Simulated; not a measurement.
# GaP: the effect of functional

GaP:

```
Ga P
1.0
     3.81593    0.00000    0.00000
    -1.90797    3.30470    0.00000
     0.00000    0.00000    6.29043
Ga P
2 2
Direct
  0.33333 0.66667 0.00005
  0.66667 0.33333 0.50005
  0.33333 0.66667 0.37395
  0.66667 0.33333 0.87395
```

Measurements of this composition are mostly on another form, of space group No. 216.

The cell isn't the ideal one: volume scaled by 0.98.

Alike in all runs:

| Quantity | Value |
| --- | --- |
| Program | unnamed code |
| Task | single point |
| Potentials or basis | all-electron LAPW, scalar-relativistic |
| Basis error allowed | 0.002 eV/atom |
| k mesh | 8 × 8 × 4 |
| Occupations | fermi-dirac, width 0.05 eV |
| Spin | no spin polarisation |

```csv
functional,cutoff,gap on the mesh (eV),pressure (GPa)
LDA,260 eV (chosen from the basis error),1.25,-1.1
PBEsol,259 eV (chosen from the basis error),1.33,1.2
r2SCAN,259 eV (chosen from the basis error),?,?
```

**Question.** What does the run with functional r2SCAN give?

**Answer.** gap on the mesh 1.76 eV; pressure 2.0 GPa.

A k mesh can miss the band edges.

Wall-clock times with 4 atoms in the input: LDA single point, 19 s; PBEsol single point, 22 s; r2SCAN single point, 24 s. They ran on 2 threads of Arm Neoverse V1. This isn't a like-for-like benchmark. The hosts were shared with other jobs. The program was a development build.
